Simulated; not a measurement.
**Fixed-spin-moment curve of ScCuO2**

Aim: map the free energy of ScCuO2 against its total moment. A free run comes first, then runs with N↑ − N↓ held fixed. The cell (8 atoms) is ScCuO2 in the measured crystal structure (space group P6_3/mmc). Source: COD entry 4000167.

The COD cell was measured well above room temperature, so it is larger than a cold one.

Computed with an electronic-structure code (DFT PBE+U, PAW, plane waves, scalar-relativistic; U − J = 5.5 eV on Cu d, unless a step's input says otherwise).

**1. The system as given**

Symmetry: P6_3/mmc, No. 194, hexagonal system. The conventional cell has a = 3.242 Å, b = 3.242 Å, c = 11.431 Å, α = 90.00°, β = 90.00°, γ = 120.00°. Around Cu (site symmetry -6m2) lie 2 O at 1.83 Å. Around Sc (site symmetry -3m) lie 6 O at 2.14 Å. Around O (site symmetry 3m) lie 1 Cu at 1.83 Å and 3 Sc at 2.14 Å.

Structure file:

```cif
data_structure
_symmetry_space_group_name_H-M 'P 1'
_symmetry_Int_Tables_number 1
_cell_length_a 3.2422
_cell_length_b 3.2422
_cell_length_c 11.4310
_cell_angle_alpha 90.000
_cell_angle_beta 90.000
_cell_angle_gamma 120.000
_cell_volume 104.06
loop_
_atom_site_label
_atom_site_type_symbol
_atom_site_fract_x
_atom_site_fract_y
_atom_site_fract_z
_atom_site_occupancy
Cu1 Cu 0.33333 0.66667 0.25000 1
Cu2 Cu 0.66667 0.33333 0.75000 1
Sc1 Sc 0.00000 0.00000 0.00000 1
Sc2 Sc 0.00000 0.00000 0.50000 1
O1 O 0.33333 0.66667 0.08994 1
O2 O 0.66667 0.33333 0.58994 1
O3 O 0.33333 0.66667 0.41006 1
O4 O 0.66667 0.33333 0.91006 1
```

Labels such as O8 number the atoms in the order of the input file.

In a fixed run the two spins have Fermi levels of their own, and the moment is shared at the start among the d and f atoms with one sign. No search for lower states follows.

Site moments are integrals over atomic spheres and don't add up to the total.

**2. Parallel moments, free total moment**

input.yaml

```yaml
crystal:
  lattice:
    - [3.24220105, 0.0, 0.0]
    - [-1.62110053, 2.80782848, 0.0]
    - [0.0, 0.0, 11.431]
  atoms:
    - { symbol: Cu, position: [0.33333333, 0.66666667, 0.25], spin: 1.0 }
    - { symbol: Cu, position: [0.66666667, 0.33333333, 0.75], spin: 1.0 }
    - { symbol: Sc, position: [0.0, 0.0, 0.0] }
    - { symbol: Sc, position: [0.0, 0.0, 0.5] }
    - { symbol: O, position: [0.33333333, 0.66666667, 0.08994] }
    - { symbol: O, position: [0.66666667, 0.33333333, 0.58994] }
    - { symbol: O, position: [0.33333333, 0.66666667, 0.41006] }
    - { symbol: O, position: [0.66666667, 0.33333333, 0.91006] }
magnetization:
  spin_polarized: true
hamiltonian:
  xc: pbe
  pseudopotentials: { kind: paw }
  hubbard: { sites: [{ species: Cu, l: d, u_eff: 5.5 }] }
basis:
  ecutwfc: 420
kpoints:
  mp_grid: { grid: [7, 7, 2] }
scf:
  occupations: { method: fermi_dirac, width: 0.1 }
  lower_state_search: "off"
output:
  forces: true
  stress: true
```

The run is started by

```
> dft run input.yaml --threads 2 --pin off --max-ram 5120MiB --backend cpu --events-out ev --progress --plain --runs-dir out
```

Log, shortened:

```text
Cu: projections on atomic orbitals take those of the free atom [Ne] 3s2 3p6 3d10 4s1, of charge +0.00 (hamiltonian.pseudopotentials.projection_atoms); the dataset's partial waves leave at most 2.0e-6 of an orbital's norm unspanned inside its sphere
Sc: projections on atomic orbitals take those of the free atom [Ne] 3s2 3p6 3d1 4s2, of charge +0.00 (hamiltonian.pseudopotentials.projection_atoms); the dataset's partial waves leave at most 3.7e-7 of an orbital's norm unspanned inside its sphere
O: projections on atomic orbitals take those of the free atom [He] 2s2 2p4, of charge +0.00 (hamiltonian.pseudopotentials.projection_atoms); the dataset's partial waves leave at most 1.9e-8 of an orbital's norm unspanned inside its sphere
[...]
Pseudopotentials: kind: paw
Pseudopotential: Cu, paw, valence charge 19, recommended cutoff 420 eV (normal), Cu.paw
Pseudopotential: Sc, paw, valence charge 11, recommended cutoff 420 eV (normal), Sc.paw
Pseudopotential: O, paw, valence charge 6, recommended cutoff 420 eV (normal), O.paw
Functional definition: PBE
[...]
Crystal: 8 atoms, lattice volume = 104.063 Å³
Basis set: ecut = 420 eV, 2079 PW (Γ), exchange–correlation on 48×48×160 points (8 copies of the dense FFT grid, shifted against one another)
Bands: 52, of which v1, the nominal top of the filled ones, is band 42 counted from 1 (41 counted from 0)
Symmetry: 24 space group operations
Space group: P63/mmc (ITA 194), of the structure as read, at distance tolerance 4.7e-5 Å
[...]
SCF iter  17: F=-19799.315932 eV  HF=-19799.315932 eV  |F-HF|=1.46e-11  |Δ(HF+E_count)|=   1.22e-9  Δρ=1.20e-7 (↑9.64e-8 ↓1.20e-7)  dr2=5.68e-11  dr2_m=3.59e-12  M=-0.000 μB ∫|m|=0.000 μB  ethr=1.55e-12  ⟨swp⟩=1.0  Hψ=4148  notcnv=0
WARN: the starting moments were not kept: the SCF closed with an absolute magnetisation of 2.4e-6 μB, where they sum to 2 μB in size (2 sites). That is at most 0.1 of that sum. Measured as dr2_m measures the in/out step, that magnetisation stands 8.8e-13 eV from none, at or under the [...]
SCF converged after 17 iterations
Magnetization: -0.0000 μB (42.0000 up, 42.0000 down)
Absolute magnetization: 0.0000 μB (∫|ρ↑−ρ↓|, with the PAW one-centre terms)
Spin contamination: 0.0000 ħ² per cell (⟨S²⟩ above its minimum at these occupations)
[...]
Free energy (F): -19799.315932 eV
[...]
E sigma→0 (E₀):  -19799.315932 eV
Entropy (-TS):   -0.000000 eV (-0.000 meV/atom)
Fermi energy:    9.964414 eV
[...]
--- Forces (eV/Å), atoms counted from 1 ---
  atom   1  Cu    -0.00000000    -0.00000000     0.00000000
  atom   2  Cu     0.00000000     0.00000000     0.00000000
  atom   3  Sc     0.00000000    -0.00000000    -0.00000000
  atom   4  Sc     0.00000000    -0.00000000     0.00000000
  atom   5  O      0.00000000    -0.00000000    -0.70884290
  atom   6  O     -0.00000000    -0.00000000    -0.70884290
  atom   7  O      0.00000000    -0.00000000     0.70884290
  atom   8  O      0.00000000    -0.00000000     0.70884290
[...]
--- Stress (GPa, compression-positive) ---
       -0.651161       0.000000       0.000000
        0.000000      -0.651161       0.000000
        0.000000       0.000000       6.075306
  P = ⅓ Tr σ = 1.5910 GPa (15.910 kbar)
Occupation matrices written to <dir>
```

Wall time 12 s (2 threads of Intel Xeon Platinum 8223CL at 3.00GHz (Skylake/Cascade Lake), shared host); peak memory 0.6 GiB.

Moments: Cu1 0.00, Cu2 0.00 μB; total 0.00 μB per cell.

**3. Total moment fixed at 0 μB**

input.yaml: that of step 2 with these lines changed.

```diff
@@ -6,4 +6,4 @@
   atoms:
-    - { symbol: Cu, position: [0.33333333, 0.66666667, 0.25], spin: 1.0 }
-    - { symbol: Cu, position: [0.66666667, 0.33333333, 0.75], spin: 1.0 }
+    - { symbol: Cu, position: [0.33333333, 0.66666667, 0.25] }
+    - { symbol: Cu, position: [0.66666667, 0.33333333, 0.75] }
     - { symbol: Sc, position: [0.0, 0.0, 0.0] }
@@ -16,2 +16,4 @@
   spin_polarized: true
+  initial_magnetization: 0
+  spin_locking: { lock_magnetization: hard }
 hamiltonian:
@@ -27,2 +29,3 @@
   lower_state_search: "off"
+  max_iter: 150
 output:
```

The run is started by

```
> dft run input.yaml --threads 2 --pin off --max-ram 5120MiB --backend cpu --events-out ev --progress --plain --runs-dir out
```

Log, shortened:

```text
Warning: output.stress: scf.convergence.dr2_threshold = 1e-7 eV (the SCF's general default) is looser than the 8e-10 eV advised for a printed stress (1e-10 eV for each atom of the cell: 8). What an SCF threshold leaves in a stress goes as its square root, and in the free energy as the [...]
[... 15 lines as in an earlier run ...]
Bands: 51, of which v1, the nominal top of the filled ones, is band 42 counted from 1 (41 counted from 0)
[... 13 lines as in an earlier run ...]
SCF iter   1: F=—  HF=-19799.422364 eV  |F-HF|=—  |Δ(HF+E_count)|=         —  Δρ=2.96e-2 (↑2.96e-2 ↓2.96e-2)  dr2=2.62e0  dr2_m=0.00e0  M=0.000 μB ∫|m|=0.000 μB  β_m=0.30  ethr=3.10e-3  ⟨swp⟩=5.2  Hψ=2488  notcnv=0
[...]
[... 1 line as in an earlier run ...]
[...]
SCF iter  10: F=-19799.315932 eV  HF=-19799.315932 eV  |F-HF|=1.06e-8  |Δ(HF+E_count)|=   2.52e-7  Δρ=2.20e-6 (↑2.20e-6 ↓2.20e-6)  dr2=2.84e-8  dr2_m=0.00e0  M=0.000 μB ∫|m|=0.000 μB  ethr=1.19e-10  ⟨swp⟩=2.7  Hψ=2865  notcnv=0
[...]
SCF converged after 10 iterations
[...]
Per-site moments (μB) at R_I (Å): [(0.0, 0.7547289172499999), (0.0, 0.7547289172499998), (0.0, 0.8809510947797089), (0.0, 0.8809510947797089), (0.0, 0.7547289172499999), (0.0, 0.7547289172500001), (0.0, 0.7547289172499999), (0.0, 0.7547289172499998)]
Free energy (F): -19799.315932 eV
[...]
E sigma→0 (E₀):  -19799.315932 eV
Entropy (-TS):   -0.000000 eV (-0.000 meV/atom)
Fermi energy:    9.964454 (↑ 9.964454, ↓ 9.964454) eV
[...]
--- Forces (eV/Å), atoms counted from 1 ---
  atom   1  Cu     0.00000000    -0.00000000     0.00000000
  atom   2  Cu    -0.00000000     0.00000000     0.00000000
  atom   3  Sc     0.00000000     0.00000000    -0.00000000
  atom   4  Sc     0.00000000     0.00000000     0.00000000
  atom   5  O     -0.00000000    -0.00000000    -0.70882008
  atom   6  O      0.00000000     0.00000000    -0.70882008
  atom   7  O     -0.00000000    -0.00000000     0.70882008
  atom   8  O      0.00000000     0.00000000     0.70882008
[...]
--- Stress (GPa, compression-positive) ---
       -0.651048       0.000000       0.000000
        0.000000      -0.651048       0.000000
        0.000000       0.000000       6.075205
  P = ⅓ Tr σ = 1.5910 GPa (15.910 kbar)
Occupation matrices written to <dir>
```

It took 4.3 s on 2 threads of Intel Xeon Platinum 8223CL at 3.00GHz (Skylake/Cascade Lake), shared host; peak memory 0.61 GiB.

Site moments Cu1 0.00, Cu2 0.00 μB, total 0.00 μB; the free energy is that of step 2 within 0.5 meV.

**4. Total moment fixed at 4 μB**

input.yaml: that of step 3 with these lines changed.

```diff
@@ -6,4 +6,4 @@
   atoms:
-    - { symbol: Cu, position: [0.33333333, 0.66666667, 0.25] }
-    - { symbol: Cu, position: [0.66666667, 0.33333333, 0.75] }
+    - { symbol: Cu, position: [0.33333333, 0.66666667, 0.25], spin: 2.0 }
+    - { symbol: Cu, position: [0.66666667, 0.33333333, 0.75], spin: 2.0 }
     - { symbol: Sc, position: [0.0, 0.0, 0.0] }
@@ -16,3 +16,3 @@
   spin_polarized: true
-  initial_magnetization: 0
+  initial_magnetization: 4
   spin_locking: { lock_magnetization: hard }
```

The run is started by

```
> dft run input.yaml --threads 2 --pin off --max-ram 5120MiB --backend cpu --events-out ev --progress --plain --runs-dir out
```

Log, shortened:

```text
[... 16 lines as in an earlier run ...]
Bands: 53, of which v1, the nominal top of the filled ones, is band 42 counted from 1 (41 counted from 0)
[... 12 lines as in an earlier run ...]
Starting moments: Σ|m| = 4 μB on 2 of 8 sites
[... 2 lines as in an earlier run ...]
SCF iter   1: F=—  HF=-19790.445715 eV  |F-HF|=—  |Δ(HF+E_count)|=         —  Δρ=1.13e-1 (↑1.13e-1 ↓6.03e-2)  dr2=1.15e1  dr2_m=5.99e0  M=4.000 μB ∫|m|=4.000 μB  β_m=0.30  ethr=3.10e-3  ⟨swp⟩=5.7  Hψ=5181  notcnv=0
[...]
spin=Collinear: Kerker preconditioning applied to the charge; magnetization (m = ρ↑ − ρ↓) channel mixes plain (no charge-response kernel on spin).
[...]
Free energy (F): -19792.126518 eV
[...]
E sigma→0 (E₀):  -19792.084983 eV
Entropy (-TS):   -0.083070 eV (-10.384 meV/atom)
Fermi energy:    9.900444 (↑ 12.270821, ↓ 7.530067) eV
[... 17 lines left out: energy terms ...]
--- Forces (eV/Å), atoms counted from 1 ---
  atom   1  Cu    -0.00000000     0.00000000     0.00000000
  atom   2  Cu     0.00000000    -0.00000000     0.00000000
  atom   3  Sc     0.00000000    -0.00000000     0.00000000
  atom   4  Sc     0.00000000    -0.00000000     0.00000000
  atom   5  O      0.00000000    -0.00000000    -1.53936263
  atom   6  O     -0.00000000     0.00000000    -1.53936263
  atom   7  O      0.00000000    -0.00000000     1.53936263
  atom   8  O     -0.00000000     0.00000000     1.53936263
[...]
--- Stress (GPa, compression-positive) ---
        1.675505       0.000000       0.000000
        0.000000       1.675505       0.000000
        0.000000       0.000000      19.645509
  P = ⅓ Tr σ = 7.6655 GPa (76.655 kbar)
Occupation matrices written to <dir>
```

It took 6.7 s on 2 threads of Intel Xeon Platinum 8223CL at 3.00GHz (Skylake/Cascade Lake), shared host; peak memory 0.6 GiB.

Site moments Cu1 0.73, Cu2 0.73 μB, total 4.00 μB; the free energy is 7189 meV per cell above that of step 2.

**5. Total moment fixed at 2 μB**

input.yaml: that of step 4 with these lines changed.

```diff
@@ -6,4 +6,4 @@
   atoms:
-    - { symbol: Cu, position: [0.33333333, 0.66666667, 0.25], spin: 2.0 }
-    - { symbol: Cu, position: [0.66666667, 0.33333333, 0.75], spin: 2.0 }
+    - { symbol: Cu, position: [0.33333333, 0.66666667, 0.25], spin: 1.0 }
+    - { symbol: Cu, position: [0.66666667, 0.33333333, 0.75], spin: 1.0 }
     - { symbol: Sc, position: [0.0, 0.0, 0.0] }
@@ -16,3 +16,3 @@
   spin_polarized: true
-  initial_magnetization: 4
+  initial_magnetization: 2
   spin_locking: { lock_magnetization: hard }
```

The run is started by

```
> dft run input.yaml --threads 2 --pin off --max-ram 5120MiB --backend cpu --events-out ev --progress --plain --runs-dir out
```

Log, shortened:

```text
[... 29 lines as in an earlier run ...]
Starting moments: Σ|m| = 2 μB on 2 of 8 sites
[... 2 lines as in an earlier run ...]
SCF iter   1: F=—  HF=-19795.371893 eV  |F-HF|=—  |Δ(HF+E_count)|=         —  Δρ=5.22e-2 (↑5.16e-2 ↓5.22e-2)  dr2=3.61e0  dr2_m=1.85e0  M=2.000 μB ∫|m|=2.000 μB  β_m=0.30  ethr=3.10e-3  ⟨swp⟩=5.7  Hψ=5059  notcnv=0
[...]
[... 1 line as in an earlier run ...]
[...]
SCF iter  11: F=-19796.034942 eV  HF=-19796.034942 eV  |F-HF|=1.34e-8  |Δ(HF+E_count)|=   5.63e-7  Δρ=5.32e-6 (↑3.02e-6 ↓5.32e-6)  dr2=5.92e-8  dr2_m=3.20e-9  M=2.000 μB ∫|m|=2.002 μB  ethr=1.19e-10  ⟨swp⟩=2.6  Hψ=5901  notcnv=0
the last iteration of the SCF fills more bands at one k-point than at another: 42 at σ=↑ k=11 and 44 at σ=↑ k=1; 40 at σ=↓ k=6 and 42 at σ=↓ k=0 (a band counts as filled where it holds over half of its capacity, the bands of one level by their mean; [...]
Spin contamination: 0.0105 ħ² per cell (⟨S²⟩ above its minimum at these occupations)
[...]
Free energy (F): -19796.034942 eV
[...]
E sigma→0 (E₀):  -19795.980523 eV
Entropy (-TS):   -0.108839 eV (-13.605 meV/atom)
Fermi energy:    9.943021 (↑ 11.634090, ↓ 8.251953) eV
[...]
--- Forces (eV/Å), atoms counted from 1 ---
  atom   1  Cu    -0.00000000     0.00000000     0.00000000
  atom   2  Cu     0.00000000    -0.00000000     0.00000000
  atom   3  Sc     0.00000000     0.00000000     0.00000000
  atom   4  Sc     0.00000000     0.00000000     0.00000000
  atom   5  O     -0.00000000    -0.00000000    -0.96989406
  atom   6  O      0.00000000     0.00000000    -0.96989406
  atom   7  O     -0.00000000    -0.00000000     0.96989406
  atom   8  O      0.00000000     0.00000000     0.96989406
[...]
--- Stress (GPa, compression-positive) ---
       -0.531603       0.000000       0.000000
        0.000000      -0.531603       0.000000
        0.000000       0.000000      13.923893
  P = ⅓ Tr σ = 4.2869 GPa (42.869 kbar)
Occupation matrices written to <dir>
```

It took 6.8 s on 2 threads of Intel Xeon Platinum 8223CL at 3.00GHz (Skylake/Cascade Lake), shared host; peak memory 0.61 GiB.

Site moments Cu1 0.44, Cu2 0.44 μB, total 2.00 μB; the free energy is 3281 meV per cell above that of step 2.

**6. Parallel moments scaled by 0.1, free total moment**

input.yaml: that of step 5 with these lines changed.

```diff
@@ -6,4 +6,4 @@
   atoms:
-    - { symbol: Cu, position: [0.33333333, 0.66666667, 0.25], spin: 1.0 }
-    - { symbol: Cu, position: [0.66666667, 0.33333333, 0.75], spin: 1.0 }
+    - { symbol: Cu, position: [0.33333333, 0.66666667, 0.25], spin: 0.1 }
+    - { symbol: Cu, position: [0.66666667, 0.33333333, 0.75], spin: 0.1 }
     - { symbol: Sc, position: [0.0, 0.0, 0.0] }
@@ -16,4 +16,2 @@
   spin_polarized: true
-  initial_magnetization: 2
-  spin_locking: { lock_magnetization: hard }
 hamiltonian:
@@ -29,3 +27,2 @@
   lower_state_search: "off"
-  max_iter: 150
 output:
@@ -33 +30,5 @@
   stress: true
+  write_density: true
+  write_potential: true
+  elf: true
+  volumetric_format: npy
```

The run is started by

```
> dft run input.yaml --threads 2 --pin off --max-ram 5120MiB --backend cpu --events-out ev --progress --plain --runs-dir out
```

Log, shortened:

```text
[... 28 lines as in an earlier run ...]
Starting moments: Σ|m| = 0.2 μB on 2 of 8 sites
[... 2 lines as in an earlier run ...]
SCF iter   1: F=—  HF=-19799.424213 eV  |F-HF|=—  |Δ(HF+E_count)|=         —  Δρ=3.40e-2 (↑2.59e-2 ↓3.40e-2)  dr2=2.61e0  dr2_m=3.80e-2  M=0.000 μB ∫|m|=0.028 μB  β_m=0.30  ethr=3.10e-3  ⟨swp⟩=5.4  Hψ=4985  notcnv=0
[...]
[... 1 line as in an earlier run ...]
[...]
spin-set hold released at iteration 8 (site moments contracting): the magnetisation degrees of freedom join the quasi-Newton model from the next iteration; the mixer history was flushed
[...]
SCF iter  16: F=-19799.315932 eV  HF=-19799.315932 eV  |F-HF|=1.24e-10  |Δ(HF+E_count)|=   1.97e-9  Δρ=3.33e-7 (↑3.33e-7 ↓2.36e-7)  dr2=4.44e-10  dr2_m=1.10e-11  M=0.000 μB ∫|m|=0.000 μB  ethr=8.00e-12  ⟨swp⟩=4.0  Hψ=8344  notcnv=0
[...]
WARN: the starting moments were not kept: the SCF closed with an absolute magnetisation of 3.5e-6 μB, where they sum to 0.2 μB in size (2 sites). That is at most 0.1 of that sum. Measured as dr2_m measures the in/out step, that magnetisation stands 4.0e-12 eV from none, at or under the [...]
Magnetization: 0.0000 μB (42.0000 up, 42.0000 down)
Absolute magnetization: 0.0000 μB (∫|ρ↑−ρ↓|, with the PAW one-centre terms)
Spin contamination: 0.0000 ħ² per cell (⟨S²⟩ above its minimum at these occupations)
[...]
Free energy (F): -19799.315932 eV
[...]
E sigma→0 (E₀):  -19799.315932 eV
Entropy (-TS):   -0.000000 eV (-0.000 meV/atom)
Fermi energy:    9.964415 eV
[... 17 lines left out: energy terms ...]
--- Forces (eV/Å), atoms counted from 1 ---
  atom   1  Cu    -0.00000000    -0.00000000     0.00000000
  atom   2  Cu     0.00000000     0.00000000     0.00000000
  atom   3  Sc     0.00000000     0.00000000    -0.00000000
  atom   4  Sc     0.00000000     0.00000000     0.00000000
  atom   5  O     -0.00000000    -0.00000000    -0.70884049
  atom   6  O      0.00000000     0.00000000    -0.70884049
  atom   7  O      0.00000000    -0.00000000     0.70884049
  atom   8  O     -0.00000000     0.00000000     0.70884049
[...]
--- Stress (GPa, compression-positive) ---
       -0.651140       0.000000       0.000000
        0.000000      -0.651140       0.000000
        0.000000       0.000000       6.075333
  P = ⅓ Tr σ = 1.5910 GPa (15.910 kbar)
[... 5 lines left out: bands ...]
Occupation matrices written to <dir>
```

Run time: 10 s. Hardware: 2 threads of Intel Xeon Platinum 8223CL at 3.00GHz (Skylake/Cascade Lake), shared host; peak memory 0.63 GiB.

Site moments Cu1 0.00, Cu2 0.00 μB, total 0.00 μB; the free energy is that of step 2 within 0.5 meV.

**7. The curve**

| M (μB/cell) | above lowest (meV/cell) | moments of Cu1 Cu2 (μB) | pressure (GPa) |
| --- | --- | --- | --- |
| 0.00 | 0 | 0.00 0.00 | 1.6 |
| 2.00 | 3281 | 0.44 0.44 | 4.3 |
| 4.00 | 7189 | 0.73 0.73 | 7.7 |

The 5 runs of this session took 40 s in all, from 4.3 s to 12 s each.

M (μB), meV per cell and a bar:
```
     0.00          0 
     2.00       3281 ##############
     4.00       7189 ##############################
```

**8. Results**

| quantity | value |
| --- | --- |
| lowest fixed-moment run | M = 0.00 μB, 0 meV above the lowest run |
| free runs end at | 0.00 μB (0 meV), 0.00 μB (0 meV) |
| cost of M = 0 (from this start; opposed moments can cost less) | 0 meV per cell |
| cost of the largest M | 7189 meV per cell at 4.00 μB |

**Reading.** The curve is lowest at its point M = 0.00 μB. The free SCF ends at 0.00 μB, and no fixed run lies below it.
